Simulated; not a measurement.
# Symmetry broken, then relaxed in CuI

Computed with DFT PBE+D3(BJ), scalar-relativistic, plane waves, PAW. Settings: plane waves to 420 eV, k-mesh 6×6×4 (Γ-centred), Gaussian smearing 0.05 eV. No spin polarisation. Energies are free energies at this smearing, counted from the undisturbed cell; pressure is positive in compression.

The undisturbed cell (relaxed at this level; this form isn't the usual structure):

```yaml
crystal:
  lattice:
    - [4.07244, 0.00000, 0.00000]
    - [-2.03622, 3.52684, 0.00000]
    - [0.00000, 0.00000, 7.10678]
  atoms:
    - { symbol: Cu, position: [0.66667, 0.33333, 0.59395] }
    - { symbol: Cu, position: [0.33333, 0.66667, 0.40605] }
    - { symbol: I, position: [0.33333, 0.66667, 0.77052] }
    - { symbol: I, position: [0.66667, 0.33333, 0.22948] }
```

The atoms are displaced (Å, in the unstrained cell):

| atom | ux | uy | uz |
| --- | --- | --- | --- |
| Cu1 | 0.068 | -0.017 | 0.080 |
| Cu2 | 0.301 | -0.070 | 0.202 |
| I3 | -0.105 | -0.127 | -0.014 |
| I4 | -0.264 | 0.213 | -0.268 |

Cell and atoms are then relaxed.

**Question.** Does the relaxation return to the undisturbed structure?

**Answer.** Yes (up to a choice of domain or origin): same space group and volume, and an energy 0.0 meV/atom from it. The disturbance itself cost 137.8 meV/atom. The final space group reads P-3m1 (tolerance 0.05 Å) and the volume changes by 0.02 %.

Final structure:

```
CELL_PARAMETERS angstrom
4.07387 -0.00111 -0.00031
-2.03790 3.52736 0.00483
-0.00054 0.00941 7.10594
ATOMIC_POSITIONS crystal
Cu 0.66675 0.33295 0.59416
Cu 0.33327 0.66706 0.40584
I 0.33311 0.66523 0.77045
I 0.66687 0.33476 0.22955
```

The relaxation, step by step (energy from the first step; small jumps at an unchanged geometry come where the plane waves are selected anew for the new cell):

```tsv
step	ΔE (meV/atom)	largest force component (eV/Å)	pressure (GPa)
1	0.0	0.771	1.82
2	-81.2	0.559	0.83
3	-124.7	0.320	0.80
4	-136.3	0.090	-0.40
5	-137.3	0.093	0.19
6	-137.8	0.003	0.01
7	-137.8	0.003	0.01
```

Cost: 3 runs of about 9 core-minutes in all, on Intel Xeon Processor @ 2.50GHz (Skylake/Cascade Lake) (shared hosts).